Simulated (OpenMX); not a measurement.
# NbAs (I4_1md) in OpenMX: a series of runs

The runs below take NbAs through band structure, with PBE.

All numbers are computed with OpenMX 3.8.5; they aren't measurements. Logs are shortened: lines on timing, memory, paths and dates and some standing lists are left out, and cuts for length are marked.

### 1 The crystal as given

Symmetry: I4_1md, No. 109, tetragonal system. The conventional cell has a = 3.452 Å, b = 3.452 Å, c = 11.680 Å, α = 90.00°, β = 90.00°, γ = 90.00°. Nb (site symmetry 2mm) is surrounded by 6 As at 2.60 to 2.63 Å. Around As (site symmetry 2mm) lie 6 Nb at 2.60 to 2.63 Å.

### 2 Band structure, PBE

NbAs.dat

```
System.CurrrentDirectory             ./
System.Name                          NbAs
DATA.PATH                            ./DFT_DATA13
level.of.stdout                      1
level.of.fileout                     1
Species.Number                       2
<Definition.of.Atomic.Species
  Nb  Nb7.0-s3p2d2           Nb_PBE13
  As  As7.0-s3p2d2           As_PBE13
Definition.of.Atomic.Species>

Atoms.Number                         4
Atoms.SpeciesAndCoordinates.Unit     FRAC
<Atoms.SpeciesAndCoordinates
    1  Nb    0.5000000000    0.0000000000    0.5000000000   6.500  6.500
    2  Nb    0.7500000000    0.7500000000    0.0000000000   6.500  6.500
    3  As    0.9160000000    0.4160000000    0.5000000000   7.500  7.500
    4  As    0.1660000000    0.1660000000    0.0000000000   7.500  7.500
Atoms.SpeciesAndCoordinates>

Atoms.UnitVectors.Unit               Ang
<Atoms.UnitVectors
    -1.7258500000    1.7258500000    5.8400000000
     1.7258500000   -1.7258500000    5.8400000000
     1.7258500000    1.7258500000   -5.8400000000
Atoms.UnitVectors>

scf.XcType                           GGA-PBE
scf.SpinPolarization                 off
scf.ElectronicTemperature            580.226
scf.energycutoff                     500.0
scf.maxIter                          100
scf.EigenvalueSolver                 band
scf.Kgrid                            11 11 11
scf.Mixing.Type                      rmm-diisk
scf.Init.Mixing.Weight               0.05
scf.Min.Mixing.Weight                0.001
scf.Max.Mixing.Weight                0.3
scf.Mixing.History                   25
scf.Mixing.StartPulay                8
scf.criterion                        1.0e-8
scf.stress.tensor                    on
MD.Type                              nomd
Band.dispersion                      on
Band.Nkpath                          11
<Band.kpath
   10   0.000000  0.000000  0.000000   -0.500000  0.500000  0.000000  G X
    4  -0.500000  0.500000  0.000000   -0.500000  0.500000 -0.043667  X Y
    7  -0.500000  0.500000 -0.043667   -0.271833  0.271833 -0.271833  Y S
    8  -0.271833  0.271833 -0.271833    0.000000  0.000000  0.000000  S G
    4   0.000000  0.000000  0.000000    0.500000  0.500000 -0.500000  G Z
    7   0.500000  0.500000 -0.500000    0.271833  0.728167 -0.728167  Z S1
    4   0.271833  0.728167 -0.728167    0.000000  0.500000 -0.500000  S1 N
    7   0.000000  0.500000 -0.500000   -0.250000  0.750000 -0.250000  N P
    4  -0.250000  0.750000 -0.250000    0.043667  0.956333 -0.500000  P Y1
    9   0.043667  0.956333 -0.500000    0.500000  0.500000 -0.500000  Y1 Z
    4  -0.500000  0.500000  0.000000   -0.250000  0.750000 -0.250000  X P
Band.kpath>
```

Potentials or basis: OpenMX 2013 PBE set, Nb7.0-s3p2d2, As7.0-s3p2d2, grid cutoff 500 Ry.

The run is started by

```bash
> openmx NbAs.dat -nt 1 > NbAs.std
```

NbAs.out:

```text
Required cutoff energy (Ryd) for 3D-grids = 500.0000
      Used cutoff energy (Ryd) for 3D-grids = 510.7681, 510.7681, 475.0791
  Num. of grids of a-, b-, and c-axes = 45, 45, 32

  Num.Grid1.    45
  Num.Grid2.    45
  Num.Grid3.    32

  Cell_Volume =    469.543074712305 (Bohr^3)
  GridVol     =      0.007246035104 (Bohr^3)
  Cell vectors (bohr) of the grid cell (gtv)
    gtv_a = -0.072475191053,  0.072475191053,  0.245244439407
    gtv_b =  0.072475191053, -0.072475191053,  0.245244439407
    gtv_c =  0.101918237418,  0.101918237418, -0.344874992916
    |gtv_a| =  0.265800943746
    |gtv_b| =  0.265800943746
    |gtv_c| =  0.373782577143

***********************************************************

***********************************************************
                  SCF history at MD= 1
***********************************************************

   SCF=   1  NormRD=  1.000000000000  Uele= -62.492919767168
   SCF=   2  NormRD=  0.490092519824  Uele= -62.560265150495
   SCF=   3  NormRD=  0.442656591293  Uele= -62.635521405335
   SCF=   4  NormRD=  0.262575366641  Uele= -62.949282113931
   SCF=   5  NormRD=  0.172015657465  Uele= -63.138433102859
   SCF=   6  NormRD=  0.116296166299  Uele= -63.249867331960
   SCF=   7  NormRD=  0.080152999048  Uele= -63.315044055428
   SCF=   8  NormRD=  0.056000191177  Uele= -63.353034214785
   SCF=   9  NormRD=  0.003625595901  Uele= -63.407628011740
   SCF=  10  NormRD=  0.000275802129  Uele= -63.405070390764
   SCF=  11  NormRD=  0.001202513226  Uele= -63.404972363872
   SCF=  12  NormRD=  0.000231440707  Uele= -63.404971238740
   SCF=  13  NormRD=  0.000028989416  Uele= -63.404989971712
   SCF=  14  NormRD=  0.000002580820  Uele= -63.404985850661
   SCF=  15  NormRD=  0.000000603897  Uele= -63.404986755379
   SCF=  16  NormRD=  0.000000103600  Uele= -63.404986924297
   SCF=  17  NormRD=  0.000000137173  Uele= -63.404986916727

***********************************************************
        Total energy (Hartree) at MD = 1
***********************************************************

  Uele.        -63.404986916727

  Ukin.        239.467998977909
  UH0.       -4178.686723497484
  UH1.           0.007165471601
  Una.        -266.741703925011
  Unl.          17.572383937334
  Uxc0.        -26.180662981279
  Uxc1.        -26.180662981279
  Ucore.      3911.377592904600
  Uhub.          0.000000000000
  Ucs.           0.000000000000
  Uzs.           0.000000000000
  Uzo.           0.000000000000
  Uef.           0.000000000000
  UvdW           0.000000000000
  Utot.       -329.364612093609

  Note:

  Utot = Ukin+UH0+UH1+Una+Unl+Uxc0+Uxc1+Ucore+Uhub+Ucs+Uzs+Uzo+Uef+UvdW

  Uene:   band energy
  Ukin:   kinetic energy
  UH0:    electric part of screened Coulomb energy
  UH1:    difference electron-electron Coulomb energy
  Una:    neutral atom potential energy
  Unl:    non-local potential energy
  Uxc0:   exchange-correlation energy for alpha spin
  Uxc1:   exchange-correlation energy for beta spin
  Ucore:  core-core Coulomb energy
  Uhub:   LDA+U energy
  Ucs:    constraint energy for spin orientation
  Uzs:    Zeeman term for spin magnetic moment
  Uzo:    Zeeman term for orbital magnetic moment
  Uef:    electric energy by electric field
  UvdW:   semi-empirical vdW energy

  (see also PRB 72, 045121(2005) for the energy contributions)

  Chemical potential (Hartree)      -0.212083570767

***********************************************************
           Eigenvalues (Hartree) of SCF KS-eq.
***********************************************************

   Chemical Potential (Hatree) =  -0.21208357076720
   Number of States            =  55.99999999999994
   Eigenvalues
              Up-spin           Down-spin

   kloop=0
   k1=  -0.45454 k2=  -0.45455 k3=  -0.45454

    1   -2.23742395192558  -2.23742395192558
    2   -2.23728149675749  -2.23728149675749
    3   -1.52712243992374  -1.52712243992374
    4   -1.52683838017293  -1.52683838017293
    5   -1.52519653419015  -1.52519653419015
    6   -1.52511606068273  -1.52511606068273
[... 26 lines left out ...]
   33   -0.09185503702409  -0.09185503702409
   34   -0.08886302798688  -0.08886302798688
   [... 42 higher levels ...]

   kloop=1
   k1=  -0.45454 k2=  -0.45455 k3=  -0.36363

    1   -2.23722497218161  -2.23722497218161
    2   -2.23711044443854  -2.23711044443854
    3   -1.52711284712719  -1.52711284712719
    4   -1.52670005559890  -1.52670005559890
    5   -1.52516638840192  -1.52516638840192
    6   -1.52509798266095  -1.52509798266095
[... 26 lines left out ...]
   33   -0.08742402558197  -0.08742402558197
   34   -0.08199548697239  -0.08199548697239
   [... 42 higher levels ...]

   [... 663 further k-points ...]

   kloop=665
   k1=   0.00000 k2=  -0.00000 k3=   0.00000

    1   -2.23801898272894  -2.23801898272894
    2   -2.23694476056102  -2.23694476056102
    3   -1.52730238621006  -1.52730238621006
[... 41 lines left out ...]
   sum over m      0.274584566  0.274584566   0.549169133   0.000000000
   sum over m+mul  3.243644955  3.243644955   6.487289910   0.000000000
  d3z^2-r^2   0    0.402294179  0.402294179   0.804588357   0.000000000
  dx^2-y^2    0    0.369770550  0.369770550   0.739541100   0.000000000
  dxy         0    0.381659593  0.381659593   0.763319186   0.000000000
  dxz         0    0.391132289  0.391132289   0.782264579   0.000000000
  dyz         0    0.364845096  0.364845096   0.729690192   0.000000000
   sum over m      1.909701707  1.909701707   3.819403414   0.000000000
  d3z^2-r^2   1   -0.012760512 -0.012760512  -0.025521024   0.000000000
  dx^2-y^2    1   -0.015611501 -0.015611501  -0.031223002   0.000000000
  dxy         1   -0.013458242 -0.013458242  -0.026916483   0.000000000
  dxz         1   -0.013805564 -0.013805564  -0.027611127   0.000000000
  dyz         1   -0.012800918 -0.012800918  -0.025601837   0.000000000
   sum over m     -0.068436736 -0.068436736  -0.136873473   0.000000000
   sum over m+mul  1.841264971  1.841264971   3.682529941   0.000000000

    2   Nb          Up spin      Down spin     Sum           Diff
            multiple
  s           0    0.998890764  0.998890764   1.997781528   0.000000000
   sum over m      0.998890764  0.998890764   1.997781528   0.000000000
  s           1    0.171603913  0.171603913   0.343207826   0.000000000
   sum over m      0.171603913  0.171603913   0.343207826   0.000000000
  s           2    0.004253340  0.004253340   0.008506680   0.000000000
   sum over m      0.004253340  0.004253340   0.008506680   0.000000000
   sum over m+mul  1.174748017  1.174748017   2.349496034   0.000000000
  px          0    0.988479644  0.988479644   1.976959289   0.000000000
  py          0    0.990323617  0.990323617   1.980647234   0.000000000
  pz          0    0.990260920  0.990260920   1.980521840   0.000000000
   sum over m      2.969064181  2.969064181   5.938128363   0.000000000
  px          1    0.077577798  0.077577798   0.155155595   0.000000000
  py          1    0.104223096  0.104223096   0.208446193   0.000000000
  pz          1    0.092782159  0.092782159   0.185564318   0.000000000
   sum over m      0.274583053  0.274583053   0.549166106   0.000000000
   sum over m+mul  3.243647234  3.243647234   6.487294469   0.000000000
  d3z^2-r^2   0    0.402296344  0.402296344   0.804592688   0.000000000
  dx^2-y^2    0    0.369769713  0.369769713   0.739539425   0.000000000
  dxy         0    0.381658397  0.381658397   0.763316794   0.000000000
  dxz         0    0.364844517  0.364844517   0.729689033   0.000000000
  dyz         0    0.391131166  0.391131166   0.782262332   0.000000000
   sum over m      1.909700136  1.909700136   3.819400272   0.000000000
[... 40 lines left out ...]
    4   As          Up spin      Down spin     Sum           Diff
            multiple
  s           0    0.880001971  0.880001971   1.760003941   0.000000000
   sum over m      0.880001971  0.880001971   1.760003941   0.000000000
  s           1    0.006185916  0.006185916   0.012371831   0.000000000
   sum over m      0.006185916  0.006185916   0.012371831   0.000000000
  s           2    0.004348253  0.004348253   0.008696506   0.000000000
   sum over m      0.004348253  0.004348253   0.008696506   0.000000000
   sum over m+mul  0.890536139  0.890536139   1.781072278   0.000000000
  px          0    0.551879670  0.551879670   1.103759340   0.000000000
  py          0    0.538550810  0.538550810   1.077101620   0.000000000
  pz          0    0.529596780  0.529596780   1.059193560   0.000000000
   sum over m      1.620027260  1.620027260   3.240054521   0.000000000
  px          1    0.001201405  0.001201405   0.002402810   0.000000000
  py          1    0.003201127  0.003201127   0.006402255   0.000000000
  pz          1    0.002704629  0.002704629   0.005409258   0.000000000
   sum over m      0.007107161  0.007107161   0.014214323   0.000000000
   sum over m+mul  1.627134422  1.627134422   3.254268843   0.000000000
  d3z^2-r^2   0    0.999805101  0.999805101   1.999610203   0.000000000
  dx^2-y^2    0    0.999864169  0.999864169   1.999728338   0.000000000
  dxy         0    0.999599274  0.999599274   1.999198547   0.000000000
  dxz         0    0.999822759  0.999822759   1.999645518   0.000000000
  dyz         0    0.999566112  0.999566112   1.999132224   0.000000000
   sum over m      4.998657415  4.998657415   9.997314830   0.000000000
  d3z^2-r^2   1    0.049673430  0.049673430   0.099346860   0.000000000
  dx^2-y^2    1    0.050133515  0.050133515   0.100267029   0.000000000
  dxy         1    0.039881567  0.039881567   0.079763134   0.000000000
  dxz         1    0.050035912  0.050035912   0.100071823   0.000000000
  dyz         1    0.034285675  0.034285675   0.068571349   0.000000000
   sum over m      0.224010098  0.224010098   0.448020196   0.000000000
   sum over m+mul  5.222667513  5.222667513  10.445335025   0.000000000

***********************************************************
       xyz-coordinates (Ang) and forces (Hartree/Bohr)
***********************************************************

<coordinates.forces
  4
    1    Nb     0.00000   1.72585   0.00000  -0.000443548835 -0.000339356374 -0.008714478697
    2    Nb     0.00000   0.00000   8.76000  -0.000406194219 -0.000509399052 -0.008716118821
    3    As    -0.00000   1.72585   4.85888   0.005319338259 -0.001602348325  0.008477452170
    4    As     0.00000  -0.00000   1.93888   0.002491017343  0.002081270116  0.006808845208
coordinates.forces>

***********************************************************
       Fractional coordinates of the final structure
***********************************************************

     1     Nb     0.50000000000000  -0.00000000000000   0.50000000000000
     2     Nb     0.75000000000000   0.75000000000000  -0.00000000000000
     3     As     0.91600000000000   0.41600000000000   0.50000000000000
     4     As     0.16600000000000   0.16600000000000  -0.00000000000000
```

Run time: 12 min. Hardware: 1 thread of Intel Xeon Platinum 8175M at 2.50GHz (Skylake/Cascade Lake), shared host; peak memory 0.76 GiB.

What came out:

| Item | Value |
| --- | --- |
| Pressure | 9.8 GPa |
| Band gap along the path | none (metal or under the smearing width) |
| Mulliken charges | Nb +0.48; As -0.48 e |

Levels at the corners of the path, in eV from the Fermi level:
| point | band 26 | band 27 | band 28 | band 29 | band 30 | band 31 |
| --- | --- | --- | --- | --- | --- | --- |
| Γ | -1.69 | -1.36 | -1.36 | 0.68 | 1.27 | 2.45 |
| X | -2.81 | -0.52 | -0.52 | 2.34 | 2.34 | 2.67 |
| Y | -2.79 | -0.56 | -0.56 | 2.23 | 2.23 | 2.69 |
| S | -2.09 | -1.45 | -0.17 | 0.21 | 1.45 | 1.97 |
| Γ | -1.69 | -1.36 | -1.36 | 0.68 | 1.27 | 2.45 |
| Z | -2.56 | -0.47 | -0.47 | 0.95 | 0.95 | 1.95 |
| S1 | -2.09 | -1.45 | -0.17 | 0.21 | 1.45 | 1.97 |
| N | -1.89 | -1.39 | -0.02 | 0.03 | 1.19 | 2.08 |
| P | -2.84 | -0.50 | -0.50 | 2.35 | 2.35 | 2.62 |
| Y1 | -2.79 | -0.56 | -0.56 | 2.23 | 2.23 | 2.69 |
| Z|X | -2.56 | -0.47 | -0.47 | 0.95 | 0.95 | 1.95 |
| P | -2.84 | -0.50 | -0.50 | 2.35 | 2.35 | 2.62 |

Caveat: Mulliken charges move with the basis; the real-space grid is too coarse here: the forces don't sum to zero and aren't listed, and the energy moves when atoms move against the grid; the basis of atomic orbitals isn't converged, which shifts pressures, moduli and gaps.

### 3 Band structure, PBE, non-collinear spin, zero start, spin-orbit coupling

NbAs.dat

```
System.CurrrentDirectory             ./
System.Name                          NbAs
DATA.PATH                            ./DFT_DATA13
level.of.stdout                      1
level.of.fileout                     0
Species.Number                       2
<Definition.of.Atomic.Species
  Nb  Nb7.0-s3p2d2           Nb_PBE13
  As  As7.0-s3p2d2           As_PBE13
Definition.of.Atomic.Species>

Atoms.Number                         4
Atoms.SpeciesAndCoordinates.Unit     FRAC
<Atoms.SpeciesAndCoordinates
    1  Nb    0.5000000000    0.0000000000    0.5000000000   6.500  6.500     0.00    0.00    0.00    0.00  0  off
    2  Nb    0.7500000000    0.7500000000    0.0000000000   6.500  6.500     0.00    0.00    0.00    0.00  0  off
    3  As    0.9160000000    0.4160000000    0.5000000000   7.500  7.500     0.00    0.00    0.00    0.00  0  off
    4  As    0.1660000000    0.1660000000    0.0000000000   7.500  7.500     0.00    0.00    0.00    0.00  0  off
Atoms.SpeciesAndCoordinates>

Atoms.UnitVectors.Unit               Ang
<Atoms.UnitVectors
    -1.7258500000    1.7258500000    5.8400000000
     1.7258500000   -1.7258500000    5.8400000000
     1.7258500000    1.7258500000   -5.8400000000
Atoms.UnitVectors>

scf.XcType                           GGA-PBE
scf.SpinPolarization                 nc
scf.SpinOrbit.Coupling               on
scf.ElectronicTemperature            580.226
scf.energycutoff                     500.0
scf.maxIter                          100
scf.EigenvalueSolver                 band
scf.Kgrid                            9 9 9
scf.Mixing.Type                      rmm-diisk
scf.Init.Mixing.Weight               0.05
scf.Min.Mixing.Weight                0.001
scf.Max.Mixing.Weight                0.3
scf.Mixing.History                   25
scf.Mixing.StartPulay                8
scf.criterion                        1.0e-7
MD.Type                              nomd
Band.dispersion                      on
Band.Nkpath                          11
<Band.kpath
   21   0.000000  0.000000  0.000000   -0.500000  0.500000  0.000000  G X
    4  -0.500000  0.500000  0.000000   -0.500000  0.500000 -0.043667  X Y
   13  -0.500000  0.500000 -0.043667   -0.271833  0.271833 -0.271833  Y S
   16  -0.271833  0.271833 -0.271833    0.000000  0.000000  0.000000  S G
    9   0.000000  0.000000  0.000000    0.500000  0.500000 -0.500000  G Z
   13   0.500000  0.500000 -0.500000    0.271833  0.728167 -0.728167  Z S1
    4   0.271833  0.728167 -0.728167    0.000000  0.500000 -0.500000  S1 N
   15   0.000000  0.500000 -0.500000   -0.250000  0.750000 -0.250000  N P
    5  -0.250000  0.750000 -0.250000    0.043667  0.956333 -0.500000  P Y1
   19   0.043667  0.956333 -0.500000    0.500000  0.500000 -0.500000  Y1 Z
    4  -0.500000  0.500000  0.000000   -0.250000  0.750000 -0.250000  X P
Band.kpath>
```

Potentials or basis: OpenMX 2013 PBE set, Nb7.0-s3p2d2, As7.0-s3p2d2, grid cutoff 500 Ry.

The run is started by

```bash
> openmx NbAs.dat -nt 1 > NbAs.std
```

It took 31 min on 1 thread of Intel Xeon Platinum 8175M at 2.50GHz (Skylake/Cascade Lake), shared host; peak memory 1 GiB.

The run converged. Its results:

| Property | Result |
| --- | --- |
| Band gap along the path | none (metal or under the smearing width) |
| Net moment | 0.00 μB per cell |
| Mulliken charges | Nb +0.48; As -0.48 e |

Levels at the corners of the path, in eV from the Fermi level:
| point | band 52 | band 53 | band 54 | band 55 | band 56 | band 57 | band 58 | band 59 | band 60 | band 61 |
| --- | --- | --- | --- | --- | --- | --- | --- | --- | --- | --- |
| Γ | -1.69 | -1.44 | -1.44 | -1.30 | -1.30 | 0.67 | 0.67 | 1.26 | 1.26 | 2.44 |
| X | -2.78 | -0.53 | -0.53 | -0.52 | -0.52 | 2.32 | 2.32 | 2.33 | 2.33 | 2.63 |
| Y | -2.75 | -0.57 | -0.57 | -0.56 | -0.56 | 2.21 | 2.21 | 2.23 | 2.23 | 2.65 |
| S | -2.07 | -1.47 | -1.45 | -0.20 | -0.15 | 0.16 | 0.25 | 1.43 | 1.45 | 1.95 |
| Γ | -1.69 | -1.44 | -1.44 | -1.30 | -1.30 | 0.67 | 0.67 | 1.26 | 1.26 | 2.44 |
| Z | -2.57 | -0.48 | -0.48 | -0.48 | -0.48 | 0.94 | 0.94 | 0.94 | 0.94 | 1.94 |
| S1 | -2.07 | -1.47 | -1.45 | -0.20 | -0.15 | 0.16 | 0.25 | 1.43 | 1.45 | 1.95 |
| N | -1.89 | -1.40 | -1.40 | -0.04 | -0.04 | 0.03 | 0.03 | 1.18 | 1.18 | 2.07 |
| P | -2.78 | -0.52 | -0.52 | -0.50 | -0.48 | 2.33 | 2.33 | 2.34 | 2.35 | 2.59 |
| Y1 | -2.76 | -0.57 | -0.57 | -0.56 | -0.56 | 2.21 | 2.21 | 2.23 | 2.23 | 2.65 |
| Z|X | -2.57 | -0.48 | -0.48 | -0.48 | -0.48 | 0.94 | 0.94 | 0.94 | 0.94 | 1.94 |
| P | -2.78 | -0.52 | -0.52 | -0.50 | -0.48 | 2.33 | 2.33 | 2.34 | 2.35 | 2.59 |

Caveat: Mulliken charges move with the basis; total energies with and without spin-orbit coupling shouldn't be compared in this program; the real-space grid is too coarse here: the forces don't sum to zero and aren't listed, and the energy moves when atoms move against the grid; the basis of atomic orbitals isn't converged, which shifts pressures, moduli and gaps.
